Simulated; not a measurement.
# Where the states of SrRh2 lie

Space group Fd-3m:1 (No. 227). a = 7.695 Å, b = 7.695 Å, c = 7.695 Å, α = 90.00°, β = 90.00°, γ = 90.00°
```csv
atom,site,symmetry,x,y,z
Sr,8a,-43m,0.5000,0.0000,0.5000
Rh,16d,.-3m,0.1250,0.6250,0.1250
```

The runs use the primitive cell with vectors (0.000, 3.848, 3.848), (3.848, 0.000, 3.848), (3.848, 3.848, 0.000) Å, to which the k mesh refers.

The cell is COD entry 1523824, as deposited and not checked against the literature; nothing was relaxed. It is an old determination, and later ones may differ.

Method: DFT, PBE, all-electron LAPW, scalar-relativistic.

Numerical set-up: a Γ-centred 8×8×8 k mesh, Fermi–Dirac smearing of 0.08 eV, basis error target 1 meV/atom, no spin polarisation.

States per eV and cell, averaged over 0.4 eV, from -5.8 to 4.0 eV, with energies (bin centres) from the Fermi level; empty bins are left out. The partial columns, the largest 5 alone, are projections on Löwdin-orthogonalised atomic shells (those that the program's projection atoms carry: the occupied ones and, for some elements, an empty d or f shell; other empty shells have no column), summed over atoms of an element. Weights on diffuse s and p shells depend on that basis and aren't pure angular character.

| E (eV) | total | Rh 4d | Rh 5s | Sr 5s | Sr 4p | Rh 4s |
| --- | --- | --- | --- | --- | --- | --- |
| -5.7 | 0.14 | 0.05 | 0.06 | 0.02 | 0.00 | 0.00 |
| -5.3 | 0.53 | 0.22 | 0.23 | 0.05 | 0.00 | 0.01 |
| -4.9 | 1.11 | 0.57 | 0.44 | 0.05 | 0.01 | 0.02 |
| -4.5 | 1.78 | 1.03 | 0.66 | 0.03 | 0.02 | 0.02 |
| -4.1 | 1.57 | 0.93 | 0.52 | 0.06 | 0.01 | 0.01 |
| -3.7 | 4.93 | 3.87 | 0.78 | 0.17 | 0.02 | 0.01 |
| -3.3 | 9.03 | 7.55 | 0.95 | 0.34 | 0.04 | 0.01 |
| -2.9 | 11.21 | 9.45 | 0.87 | 0.60 | 0.08 | 0.01 |
| -2.5 | 10.82 | 9.63 | 0.54 | 0.34 | 0.08 | 0.00 |
| -2.1 | 9.46 | 8.29 | 0.65 | 0.13 | 0.08 | 0.00 |
| -1.7 | 10.50 | 8.81 | 1.00 | 0.17 | 0.08 | 0.00 |
| -1.3 | 9.25 | 7.76 | 0.82 | 0.21 | 0.07 | 0.00 |
| -0.9 | 9.21 | 7.44 | 1.13 | 0.15 | 0.06 | 0.00 |
| -0.5 | 15.30 | 14.16 | 0.65 | 0.08 | 0.03 | 0.00 |
| -0.1 | 7.05 | 6.44 | 0.39 | 0.01 | 0.01 | 0.00 |
| 0.3 | 3.61 | 2.91 | 0.39 | 0.04 | 0.00 | 0.00 |
| 0.7 | 2.36 | 1.94 | 0.15 | 0.03 | 0.00 | 0.00 |
| 1.1 | 3.23 | 2.05 | 0.33 | 0.46 | 0.01 | 0.01 |
| 1.5 | 3.43 | 1.27 | 0.54 | 0.93 | 0.01 | 0.01 |
| 1.9 | 1.32 | 0.26 | 0.16 | 0.42 | 0.01 | 0.00 |
| 2.3 | 3.22 | 0.54 | 0.29 | 1.11 | 0.02 | 0.01 |
| 2.7 | 2.81 | 0.41 | 0.19 | 0.48 | 0.01 | 0.01 |
| 3.1 | 3.03 | 0.58 | 0.36 | 0.03 | 0.00 | 0.01 |
| 3.5 | 5.80 | 0.99 | 0.98 | 0.22 | 0.01 | 0.03 |
| 3.9 | 9.09 | 0.82 | 1.04 | 0.11 | 0.02 | 0.03 |

Problem. Which of the resolved shells contributes most within 0.3 eV of the Fermi level?

Solution. Rh 4d, with 89 % of all states there; Rh 5s follows with 7 %.

Problem. Where is the centre of the filled Rh 4d states between -14 eV and the top of the filled states?

Solution. -1.85 eV from the Fermi level.

The run behind this (6 atoms in its input) needed 2 min of wall time on 2 threads (processor not recorded). The program was a development build.
